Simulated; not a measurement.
# Fe2O3 (Hematite) (R-3c): a series of runs

One crystal, Fe2O3 (Hematite), is run at these levels: RPBE, exchange-only PBE, PBE; tasks: band structure, single point, equation of state.

Everything below comes from runs of the program. Logs are shortened: lines on timing, memory, paths and dates and some standing lists are left out, and cuts for length are marked.

## (1) Starting point

Symmetry: R-3c, No. 167, trigonal system. The conventional cell has a = 5.038 Å, b = 5.038 Å, c = 13.772 Å, α = 90.00°, β = 90.00°, γ = 120.00°. Fe (site symmetry 3) has 6 O at 1.95 to 2.12 Å as nearest neighbours. O (site symmetry 2) is surrounded by 4 Fe at 1.95 to 2.12 Å.

## (2) Band structure, RPBE, collinear spin, ferromagnetic start

Contents of input.yaml:

```yaml
crystal:
  lattice:
    - [2.519, 1.4543453281, 4.5906666667]
    - [-2.519, 1.4543453281, 4.5906666667]
    - [0.0, -2.9086906562, 4.5906666667]
  atoms:
    - { symbol: Fe, position: [0.3553, 0.3553, 0.3553], spin: 3.0 }
    - { symbol: Fe, position: [0.1447, 0.1447, 0.1447], spin: 3.0 }
    - { symbol: Fe, position: [0.6447, 0.6447, 0.6447], spin: 3.0 }
    - { symbol: Fe, position: [0.8553, 0.8553, 0.8553], spin: 3.0 }
    - { symbol: O, position: [0.5559, 0.25, 0.9441] }
    - { symbol: O, position: [0.25, 0.9441, 0.5559] }
    - { symbol: O, position: [0.9441, 0.5559, 0.25] }
    - { symbol: O, position: [0.4441, 0.75, 0.0559] }
    - { symbol: O, position: [0.75, 0.0559, 0.4441] }
    - { symbol: O, position: [0.0559, 0.4441, 0.75] }
hamiltonian:
  xc: rpbe
  pseudopotentials: { kind: paw }
magnetization:
  spin_polarized: true
kpoints:
  mp_grid: { grid: [7, 7, 7] }
  band_path:
    path:
      - [[0.0, 0.0, 0.0], [0.5, 0.0, 0.0], [0.5, 0.2335768627, -0.2335768627]]
      - [[0.7664231373, 0.5, 0.2335768627], [0.5, 0.5, 0.5], [0.0, 0.0, 0.0], [0.3667884314, 0.0, -0.3667884314]]
      - [[0.6332115686, 0.3667884314, 0.0], [0.5, 0.5, 0.0], [0.6332115686, 0.6332115686, 0.2335768627], [0.5, 0.5, 0.5]]
      - [[0.5, 0.0, 0.0], [0.7664231373, 0.3667884314, 0.3667884314]]
    npoints: 10
scf:
  occupations: { method: fermi_dirac, width: 0.05 }
  n_extra_bands: 25
output:
  forces: true
  stress: true
  eigenvalues: true
  fatbands: false
```

Potentials or basis: built-in PAW.

The run is started by

```bash
$ dft run input.yaml --threads 2 --pin off --max-ram 5120MiB --backend cpu --events-out ev --progress --plain --runs-dir out
```

What it wrote:

```text
Warning: RAYON_NUM_THREADS=2 ignored (pool sized by the plan → 2); use --threads N
scf.n_extra_bands = 25 over 50 filled bands (N_el = 100.0): the run solves 75 bands
Engine: dft, x86_64-unknown-linux-gnu
Pseudopotentials: kind: paw
Pseudopotential: Fe, paw, valence charge 16, recommended cutoff 420 eV (normal), Fe.paw
Pseudopotential: O, paw, valence charge 6, recommended cutoff 420 eV (normal), O.paw
Functional definition: RPBE
  parameter kappa = 0.804
  parameter beta = 0.06672455060314922
  exchange = rpbe_x(kappa = kappa, mu = beta*pi^2/3)
  correlation = pbe_c(beta = beta)
Crystal: 10 atoms, lattice volume = 100.907 Å³
Basis set: ecut = 420 eV, 1947 PW (Γ), exchange–correlation on 80×80×80 points (8 copies of the dense FFT grid, shifted against one another)
Bands: 75, of which v1, the nominal top of the filled ones, is band 50 counted from 1 (49 counted from 0)
Symmetry: 12 space group operations
Space group: R-3c (ITA 167), of the structure as read, at distance tolerance 4.7e-5 Å
Magnetic group: BNS 167.103 (UNI 1333), of the structure as read, at distance tolerance 4.7e-5 Å
k-points: 44 of 343
Non-local potential: Fe, projectors of the file, l = 0: 3, l = 1: 2, l = 2: 3, l = 3: 1
Non-local potential: O, projectors of the file, l = 0: 2, l = 1: 2, l = 2: 1
PAW form: soft (Blöchl's): semilocal exchange-correlation on the pseudo side does not see the compensation charge
PAW frozen core: Fe, regenerated for the run's functional, and the local potential with it (the file was generated under x = pbe(κ = 0.804, μ = 0.2195149727645171), c = pbe(β = 0.06672455060314922))
PAW frozen core: O, regenerated for the run's functional, and the local potential with it (the file was generated under x = pbe(κ = 0.804, μ = 0.2195149727645171), c = pbe(β = 0.06672455060314922))
PAW one-centre angular grid: Fe, 590 points (default); XC on 64 Gauss nodes
PAW one-centre angular grid: O, 110 points (default); XC on 64 Gauss nodes
Initial density: superposition of atomic densities (chi_scale 0.1, normalization cell, long waves kept (reshape's long-wave potential 0.00 eV rms))
Starting moments: Σ|m| = 12 μB on 4 of 10 sites
Initial wavefunctions: pseudopotential atomic-orbital guess
Functional: x = rpbe, c = pbe(β = 0.06672455060314922)
SCF iter   1: F=—  HF=-21350.886819 eV  |F-HF|=—  |Δ(HF+E_count)|=         —  Δρ=7.57e-2 (↑7.57e-2 ↓5.73e-2)  dr2=1.38e1  dr2_m=3.04e-1  M=11.423 μB ∫|m|=11.475 μB  β_m=0.30  ethr=3.10e-3  ⟨swp⟩=5.5  Hψ=23449  notcnv=0  defer=4
Mixer restart at iter 1: flushing history
preconditioner: auto → Kerker (q_TF=auto, 2.724 Å⁻¹)  [metal: Δε(μ)=0.003 eV  Ē_g=13.628 eV  σ=0.050 eV  W_gap=0.02  n_scr=32 (ndim 8)  ℏωp=30.5 eV  f_vac=0.000  D(μ)=15.32/eV (n_scr^D=252)]
spin=Collinear: Kerker preconditioning applied to the charge; magnetization (m = ρ↑ − ρ↓) channel mixes plain (no charge-response kernel on spin).
SCF iter   2: F=—  HF=-21351.857521 eV  |F-HF|=—  |Δ(HF+E_count)|=   9.71e-1  Δρ=5.11e-2 (↑5.11e-2 ↓3.01e-2)  dr2=1.91e0  dr2_m=1.10e0  M=13.009 μB ∫|m|=13.021 μB  β_m=0.37  ethr=3.10e-3  ⟨swp⟩=3.5  Hψ=12697  notcnv=0  defer=1077
SCF iter   3: F=—  HF=-21352.141757 eV  |F-HF|=—  |Δ(HF+E_count)|=   2.84e-1  Δρ=3.28e-2 (↑3.28e-2 ↓2.69e-2)  dr2=6.89e-1  dr2_m=6.49e-1  M=13.536 μB ∫|m|=13.544 μB  β_m=0.37  ethr=1.91e-3  ⟨swp⟩=2.0  Hψ=8415  notcnv=0  defer=1073
SCF iter   4: F=—  HF=-21352.244336 eV  |F-HF|=—  |Δ(HF+E_count)|=   1.03e-1  Δρ=1.98e-2 (↑1.98e-2 ↓1.98e-2)  dr2=2.25e-1  dr2_m=3.08e-1  M=14.126 μB ∫|m|=14.133 μB  β_m=0.78  ethr=6.89e-4  ⟨swp⟩=2.7  Hψ=9248  notcnv=0  defer=1073
[... 12 lines left out ...]
WARN: an SCF from antiferromagnetic starting moments (-3.40, 3.40, -3.40, 3.40, 0.00, 0.00, 0.00, 0.00, 0.00, 0.00 Bohr magnetons, atom by atom) was not made, by what the run has read of turns of its moments that order reads lower: the deck asks for what bars it, or types moments that do (magnetization.spin_polarized, in the input reference, names some of the keys), or the run goes by scf.lower_state_search: light, the default, which as a rule tries one only behind a close that has lost an order of both signs, or on which an open d or half-filled 4f shell of a PAW file has lost a moment that was set nearer to Hund's than to what is left; or, under a Hubbard U, one that names an f shell that the input leaves bare beside given moments, or a larger moment for a shell of low spin that is given one. standard, with a start from the atoms, tries one behind each close (in a relaxation, ahead of its steps or at their end). To set out from that order, type those moments (crystal.atoms[].spin; where shells were raised to Hund's moment, beside crystal.symmetry.detect: false) under scf.lower_state_search: light. The bands of the close that named these starting moments, or of the one ahead of a search that led to it (under cold or Methfessel-Paxton smearing those of the Gaussian ahead of it) read a cost of -2113.23 meV for the turn to them, carried on from a small turn (-2113.23 by the pairs of d shells alone)
NSCF: frozen V_eff on 94 k-points
SCF converged after 13 iterations
Magnetization: 15.2767 μB (57.6383 up, 42.3617 down)
Absolute magnetization: 15.2843 μB (∫|ρ↑−ρ↓|, with the PAW one-centre terms)
Spin contamination: 0.1452 ħ² per cell (⟨S²⟩ above its minimum at these occupations)
Per-site moments (μB) at R_I (Å): [(3.1368668666816912, 0.802588261669246), (3.1368668666816917, 0.8025882616692461), (3.136866866681691, 0.8025882616692464), (3.1368668666816917, 0.8025882616692465), (0.21227760779598662, 0.8025882616692465), (0.21227760779598676, 0.8025882616692464), (0.21227760779598667, 0.8025882616692465), (0.21227760779598623, 0.8025882616692461), (0.2122776077959868, 0.8025882616692461), (0.21227760779598595, 0.802588261669246)]
Free energy (F): -21352.304544 eV
Harris-Foulkes:  -21352.304544 eV  (|F-HF|=2.72e-8)
Internal energy: -21352.212293 eV  (E = F + TS)
E sigma→0 (E₀):  -21352.258419 eV
Entropy (-TS):   -0.092250 eV (-9.225 meV/atom)
Fermi energy:    11.704758 eV
--- Per-component energies (eV) ---
  E_band       = -1288.744857
  E_kinetic    = 2403.063494
  E_local      = -12143.337441  (includes V_loc(G=0)·N_el)
  E_nonlocal   = 1181.529872
  E_hartree    = 4912.500757
  E_xc         = -903.456990
  E_vxc        = -1154.820161  (∫ρ·V_xc dr)
  E_paw        = -6441.964872  (= ΣΔE_a)
  E_vpaw       = -1400.182862  (= ΣTr[D̂ρ^β])
  E_aug_tail   = 0.018408  (compensation charges beyond the density's cutoff)
  E_ewald      = -10360.247639
  E_core_change = -0.317883  (= ΣΔE_core)
  E_smearing   = -0.092250  (= −TS)
  E_closure    = 0.000000  (closes the sum)
  Σ components = -21352.304544   (vs F -21352.304544, Δ=0.00e0)
--- Forces (eV/Å), atoms counted from 1 ---
  atom   1  Fe    -0.00000000    -0.00000000    -0.73718411
  atom   2  Fe    -0.00000000     0.00000000     0.73718411
  atom   3  Fe     0.00000000     0.00000000     0.73718411
  atom   4  Fe     0.00000000    -0.00000000    -0.73718411
  atom   5  O      0.05231559     0.09061326    -0.00000000
  atom   6  O      0.05231559    -0.09061326     0.00000000
  atom   7  O     -0.10463118     0.00000000     0.00000000
  atom   8  O     -0.05231559    -0.09061326     0.00000000
  atom   9  O     -0.05231559     0.09061326    -0.00000000
  atom  10  O      0.10463118     0.00000000     0.00000000
  max |Σ_I F_I| component: 1.13e-16 eV/Å
--- Stress (GPa, compression-positive) ---
        4.858567       0.000000       0.000000
        0.000000       4.858567      -0.000000
        0.000000      -0.000000       3.542169
  P = ⅓ Tr σ = 4.4198 GPa (44.198 kbar)
--- Band table (eV; the first three rows and the last of 88) ---
  k-point 0 ↑: bands = ["-78.6976", "-78.6950", "-78.6935", "-78.6913", "-44.6518", "-44.6506", "-44.6506", "-44.6484", "-44.6484", "-44.6451", "-44.6278", "-44.6278", "-44.6231", "-44.6231", "-44.6222", "-44.6216", "-8.5106", "-7.0137", "-6.9353", "-6.9353", "-6.9113", "-6.9113", "3.9471", "4.8649", "4.8649", "4.9051", "4.9051", "5.0188", "5.6374", "5.6374", "5.8344", "5.9153", "5.9153", "6.9056", "7.0656", "7.0656", "7.4203", "7.7579", "7.8609", "7.8609", "8.0980", "8.0980", "8.4136", "8.4136", "8.4227", "8.5224", "8.5224", "8.5336", "9.2738", "9.8660", "9.8660", "10.1982", "10.4568", "10.4568", "10.8856", "10.8856", "11.7690", "11.7690", "12.3250", "12.3250", "15.5257", "19.5260", "21.7126", "22.0953", "22.8324", "22.8324", "22.8929", "23.4283", "23.4283", "23.6268", "23.9790", "24.0842", "24.0842", "25.3453", "25.3453"]
  k-point 1 ↑: bands = ["-78.6974", "-78.6949", "-78.6936", "-78.6915", "-44.6534", "-44.6504", "-44.6499", "-44.6476", "-44.6474", "-44.6452", "-44.6284", "-44.6272", "-44.6250", "-44.6231", "-44.6223", "-44.6209", "-8.4351", "-7.0561", "-6.9628", "-6.9517", "-6.9266", "-6.9082", "4.0129", "4.7707", "4.8042", "4.9440", "4.9461", "4.9876", "5.6295", "5.6927", "5.7722", "5.8930", "6.0402", "6.7344", "6.9596", "7.2540", "7.4603", "7.7858", "7.8244", "7.9918", "8.0686", "8.2243", "8.2672", "8.3644", "8.4664", "8.4827", "8.6048", "8.7387", "9.2330", "9.7520", "9.7670", "10.0645", "10.4389", "10.5050", "10.9342", "11.0079", "11.7347", "11.7586", "12.1771", "12.2145", "15.9299", "19.8483", "21.4018", "21.5906", "22.1204", "22.3957", "23.2258", "23.3065", "23.8704", "23.9595", "24.1911", "24.3737", "24.3796", "25.5599", "25.6908"]
  k-point 2 ↑: bands = ["-78.6968", "-78.6947", "-78.6939", "-78.6921", "-44.6535", "-44.6508", "-44.6504", "-44.6464", "-44.6459", "-44.6436", "-44.6296", "-44.6291", "-44.6256", "-44.6230", "-44.6224", "-44.6203", "-8.2217", "-7.2520", "-6.9788", "-6.9774", "-6.9494", "-6.9134", "4.1385", "4.6505", "4.7442", "4.9352", "4.9701", "5.1016", "5.5772", "5.6824", "5.6931", "6.0243", "6.2646", "6.4905", "6.8684", "7.1466", "7.6091", "7.7053", "7.7844", "7.8793", "8.0968", "8.1252", "8.3961", "8.5156", "8.5993", "8.6546", "8.8505", "8.9943", "9.1278", "9.4181", "9.5459", "9.8688", "10.5750", "10.6074", "11.0568", "11.2281", "11.6284", "11.6628", "11.8707", "11.9366", "16.9231", "20.4468", "20.7349", "20.8775", "21.2900", "22.1678", "23.2484", "23.5582", "23.6850", "23.9492", "24.3441", "25.3735", "25.3990", "25.9140", "26.4718"]
  k-point 43 ↓: bands = ["-74.7094", "-74.7092", "-74.7051", "-74.7049", "-40.7660", "-40.7645", "-40.7597", "-40.7582", "-40.7348", "-40.7335", "-40.7313", "-40.7291", "-40.6853", "-40.6845", "-40.6595", "-40.6593", "-7.4447", "-7.3422", "-6.5978", "-6.5545", "-6.5001", "-6.4712", "5.4859", "5.5683", "5.8435", "5.9468", "6.3140", "6.3816", "6.4247", "6.5950", "6.8603", "6.9366", "7.1006", "7.1539", "8.2369", "8.3371", "8.5362", "8.6586", "8.8189", "8.9910", "11.7192", "11.7291", "11.7936", "11.8094", "11.9803", "12.0587", "12.1232", "12.1628", "12.2485", "12.3171", "12.4914", "12.5578", "13.3773", "13.4634", "13.6348", "13.7512", "14.0162", "14.1753", "14.3985", "14.4591", "18.9051", "19.1901", "22.4690", "22.6785", "23.1265", "23.5195", "23.7384", "24.2738", "24.3457", "24.5691", "25.7691", "26.1586", "26.1784", "26.6031", "26.6234"]
```

Run time: 54 s. Hardware: 2 threads of Intel Xeon Platinum 8259CL at 2.50GHz (Skylake/Cascade Lake), shared host; peak memory 0.89 GiB.

What came out:

* Free energy: -21352.3045 eV
* Pressure: 4.4 GPa
* Largest force: 0.737 eV/Å
* Band gap on the k mesh: none (metal or under the smearing width)
* Net moment: 15.28 μB per cell
* Absolute moment: 15.28 μB per cell
* Site moments: Fe +3.14; O +0.21 μB

Forces on the atoms (eV/Å):
```
Fe   0.000  0.000 -0.737
Fe   0.000  0.000  0.737
Fe   0.000  0.000  0.737
Fe   0.000  0.000 -0.737
O    0.052  0.091  0.000
O    0.052 -0.091  0.000
O   -0.105  0.000  0.000
O   -0.052 -0.091  0.000
O   -0.052  0.091  0.000
O    0.105  0.000  0.000
```

Stress tensor (GPa, compression positive):
```
4.86 0.00 0.00
0.00 4.86 0.00
0.00 0.00 3.54
```

Levels at the corners of the path, in eV from the Fermi level:
Spin up:
```tsv
point	band 55	band 56	band 57	band 58	band 59	band 60	band 61	band 62
Γ	-0.82	-0.82	0.06	0.06	0.62	0.62	3.82	7.82
L	-0.52	-0.52	-0.38	-0.38	0.04	0.04	7.08	7.08
B1	-0.71	-0.71	-0.05	-0.05	0.27	0.27	7.92	7.92
B	-0.71	-0.71	-0.05	-0.05	0.27	0.27	7.92	7.92
Z	-1.03	-1.03	0.15	0.15	0.15	0.15	6.40	6.40
Γ	-0.82	-0.82	0.06	0.06	0.62	0.62	3.82	7.82
X	-0.99	-0.35	-0.29	0.06	0.18	0.38	7.73	7.78
Q	-0.99	-0.35	-0.29	0.06	0.18	0.38	7.73	7.78
F	-1.13	-0.79	-0.18	0.16	0.24	0.40	7.58	7.74
P1	-0.98	-0.56	-0.17	-0.13	0.14	0.38	7.81	7.84
Z	-1.03	-1.03	0.15	0.15	0.15	0.15	6.40	6.40
L	-0.52	-0.52	-0.38	-0.38	0.04	0.04	7.08	7.08
P	-0.98	-0.56	-0.17	-0.13	0.14	0.38	7.81	7.84
```
Spin down:
```csv
point,band 38,band 39,band 40,band 41,band 42,band 43,band 44,band 45,band 46,band 47
Γ,-2.44,-2.44,-2.41,-0.17,-0.17,-0.13,0.17,0.17,0.20,0.20
L,-3.28,-2.45,-2.45,-0.38,-0.38,0.29,0.29,0.47,0.47,0.53
B1,-3.15,-2.64,-2.64,-0.35,-0.35,0.04,0.04,0.34,0.34,0.57
B,-3.15,-2.64,-2.64,-0.35,-0.35,0.04,0.04,0.34,0.34,0.57
Z,-2.93,-2.93,-2.93,0.11,0.11,0.11,0.11,0.39,0.39,0.46
Γ,-2.44,-2.44,-2.41,-0.17,-0.17,-0.13,0.17,0.17,0.20,0.20
X,-2.92,-2.85,-2.47,-0.44,-0.36,0.06,0.06,0.30,0.46,0.47
Q,-2.92,-2.85,-2.47,-0.44,-0.36,0.06,0.06,0.30,0.46,0.47
F,-3.19,-2.97,-2.55,-0.30,-0.28,-0.10,-0.01,0.26,0.40,0.42
P1,-3.02,-3.02,-2.55,-0.28,-0.22,-0.13,0.13,0.38,0.40,0.42
Z,-2.93,-2.93,-2.93,0.11,0.11,0.11,0.11,0.39,0.39,0.46
L,-3.28,-2.45,-2.45,-0.38,-0.38,0.29,0.29,0.47,0.47,0.53
P,-3.02,-3.02,-2.55,-0.28,-0.22,-0.13,0.13,0.38,0.40,0.42
```

Caveat: the magnetic or orbital state may not be the lowest; the pressure holds a Pulay correction of +0.7 GPa for the finite cutoff; semilocal functionals often make such compounds metallic where correlation or magnetic order opens a gap, which also shifts bond lengths; only a ferromagnetic start was run, and an antiferromagnetic order may lie lower in energy; the PAW data sets come from PBE, with cores solved anew for the run's functional, which leaves a small shift of forces and pressure.

## (3) Single point, exchange-only PBE, collinear spin, ferromagnetic start, 9.49 Å³/atom (volume scaled by 0.94)

Contents of input.yaml:

```yaml
crystal:
  lattice:
    - [2.4675774079, 1.4246564807, 4.4969532964]
    - [-2.4675774079, 1.4246564807, 4.4969532964]
    - [0.0, -2.8493129614, 4.4969532964]
  atoms:
    - { symbol: Fe, position: [0.3553, 0.3553, 0.3553], spin: 3.0 }
    - { symbol: Fe, position: [0.1447, 0.1447, 0.1447], spin: 3.0 }
    - { symbol: Fe, position: [0.6447, 0.6447, 0.6447], spin: 3.0 }
    - { symbol: Fe, position: [0.8553, 0.8553, 0.8553], spin: 3.0 }
    - { symbol: O, position: [0.5559, 0.25, 0.9441] }
    - { symbol: O, position: [0.25, 0.9441, 0.5559] }
    - { symbol: O, position: [0.9441, 0.5559, 0.25] }
    - { symbol: O, position: [0.4441, 0.75, 0.0559] }
    - { symbol: O, position: [0.75, 0.0559, 0.4441] }
    - { symbol: O, position: [0.0559, 0.4441, 0.75] }
hamiltonian:
  xc: { exchange: pbe, correlation: none }
  pseudopotentials: { kind: paw }
magnetization:
  spin_polarized: true
kpoints:
  mp_grid: { grid: [7, 7, 7] }
scf:
  occupations: { method: fermi_dirac, width: 0.05 }
output:
  forces: true
  stress: true
  eigenvalues: true
```

Potentials or basis: built-in PAW.

The run is started by

```bash
$ dft run input.yaml --threads 2 --pin off --max-ram 5120MiB --backend cpu --events-out ev --progress --plain --runs-dir out
```

What it wrote:

```text
[... 103 lines left out ...]
  k-point 2 ↑: bands = ["-76.1599", "-76.1570", "-76.1558", "-76.1533", "-42.2546", "-42.2546", "-42.2526", "-42.2453", "-42.2281", "-42.2272", "-42.2219", "-42.2197", "-42.2182", "-42.2158", "-42.1870", "-42.1860", "-5.9971", "-4.8941", "-4.6024", "-4.5977", "-4.5565", "-4.5236", "6.2331", "6.7829", "6.9006", "7.0223", "7.0815", "7.1665", "7.7416", "7.8121", "7.8386", "8.1771", "8.4621", "8.6884", "9.0848", "9.3823", "9.8756", "9.9666", "10.0465", "10.1629", "10.3986", "10.4407", "10.7269", "10.8842", "10.9546", "11.0284", "11.2333", "11.3729", "11.5372", "11.8544", "11.9795", "12.3186", "13.1335", "13.1636", "13.6243", "13.8154", "14.2371", "14.2644", "14.5003", "14.5705", "20.0053", "23.4031", "23.7057", "23.9116", "24.3935", "25.1898", "26.2864", "26.6842"]
  k-point 43 ↓: bands = ["-71.6509", "-71.6506", "-71.6447", "-71.6445", "-37.8837", "-37.8817", "-37.8750", "-37.8730", "-37.8422", "-37.8403", "-37.8373", "-37.8344", "-37.7849", "-37.7837", "-37.7512", "-37.7509", "-5.0569", "-4.9404", "-4.0976", "-4.0477", "-3.9982", "-3.9628", "7.7514", "7.8431", "8.1467", "8.2494", "8.6166", "8.7167", "8.7610", "8.9227", "9.1612", "9.2556", "9.4401", "9.5137", "10.6391", "10.7497", "10.9480", "11.0809", "11.2471", "11.4312", "14.4073", "14.4080", "14.4813", "14.5112", "14.6814", "14.7410", "14.8426", "14.8540", "14.9713", "15.0468", "15.2307", "15.3069", "16.3037", "16.3912", "16.5600", "16.6787", "16.9202", "17.0826", "17.3379", "17.3949", "22.0810", "22.3535", "25.6522", "25.9294", "26.2475", "26.6901", "27.0468", "27.5869"]
```

Run time: 61 s. Hardware: 2 threads of Intel Xeon Platinum 8259CL at 2.50GHz (Skylake/Cascade Lake), shared host; peak memory 1.8 GiB.

What came out:

| Item | Value |
| --- | --- |
| Free energy | -21147.3545 eV |
| Pressure | 37.5 GPa |
| Largest force | 0.699 eV/Å |
| Band gap on the k mesh | none (metal or under the smearing width) |
| Net moment | 15.61 μB per cell |
| Absolute moment | 15.61 μB per cell |
| Site moments | Fe +3.17; O +0.23 μB |

Caveat: the magnetic or orbital state may not be the lowest; the pressure holds a Pulay correction of +0.9 GPa for the finite cutoff; semilocal functionals often make such compounds metallic where correlation or magnetic order opens a gap, which also shifts bond lengths; only a ferromagnetic start was run, and an antiferromagnetic order may lie lower in energy; the PAW data sets come from PBE, with cores solved anew for the run's functional, which leaves a small shift of forces and pressure.

(Continued in part 2 of 2.)
